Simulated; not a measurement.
Candidates for a gate dielectric

Plane-wave DFT, PBE, scalar-relativistic PAW potentials, cutoff 420 eV, no spin-orbit coupling; no spin polarisation. Relaxed crystals; ε∞, Born charges and zone-centre modes by linear response, the static permittivity ε0 as ε∞ plus the sum over polar modes (harmonic, 0 K, means of the diagonal; stability checked at Γ only), gaps on the k mesh. A strong mode gives over 5 % of ε0 − ε∞. A star marks a structure that wasn't matched here to a measured phase, so it may never have been made and needn't be stable; unstarred phases aren't always the most stable ones.

| crystal | k mesh | gap (eV) | ε∞ | largest Born charge (e) | lowest strong polar mode (cm⁻¹) | ε0 |
| --- | --- | --- | --- | --- | --- | --- |
| Sc₃AlN₄ (P-43m)* | 6×6×6 | 2.45 | 6.30 | 3.00 | 509 | 12.3 |
| Si₂N₂O (Cmc2_1) | 6×6×6 | 4.91 | 3.38 | 3.34 | 353 | 6.3 |
| Al₂O₃ (R-3c) | 6×6×6 | 5.85 | 3.27 | 2.99 | 373 | 11.0 |
| Si₃N₄ (P6_3/m) | 6×6×8 | 4.27 | 4.28 | 3.37 | 356 | 8.2 |

The lattice part ε0 − ε∞ is a sum over polar modes of terms that go as (mode charge)²/(Mω² V), with M the moving mass and V the cell volume. Mω² is the mode's spring constant, so weak springs, large Born charges and dense packing raise it. It is largest in Al₂O₃ (R-3c) (7.7), although Si₂N₂O (Cmc2_1) has the lowest strong polar mode: the modes near it give only 9 % of that crystal's lattice part, and charges and cell volume count as much as frequency.

Task: How thick may each film be at an equivalent oxide thickness of 1 nm, and which holds back direct tunnelling best?

Result: A film of permittivity κ = ε0 and thickness t has the capacitance of SiO₂ (κ = 3.9) of thickness t × 3.9/κ, so t = κ/3.9 nm: Sc₃AlN₄ (P-43m)* 3.2 nm, Si₂N₂O (Cmc2_1) 1.6 nm, Al₂O₃ (R-3c) 2.8 nm, Si₃N₄ (P6_3/m) 2.1 nm. The tunnelling current falls as exp(−2t√(2m*Φ)/ħ), so at fixed capacitance the exponent goes as κ√(m*Φ). Band offsets and tunnelling masses weren't computed; with a barrier in proportion to the gap and equal masses the measure is κ√E_g: Al₂O₃ (R-3c) 27, Sc₃AlN₄ (P-43m)* 19, Si₃N₄ (P6_3/m) 17, Si₂N₂O (Cmc2_1) 14. By it Al₂O₃ (R-3c) leads, ahead of Sc₃AlN₄ (P-43m)*, whose higher κ comes with a smaller gap. A real choice also needs offsets of over 1 eV to both bands of the channel, stability against it, and few traps; Kohn–Sham gaps are too small and ε∞ somewhat too large, and films are often amorphous or of another phase.

Cost: about 50 core-minutes for the runs cited, on AMD EPYC 9R45 (Zen 5), AMD EPYC (Zen 3), Intel Xeon 6975P-C (Granite Rapids) and other processors (shared hosts).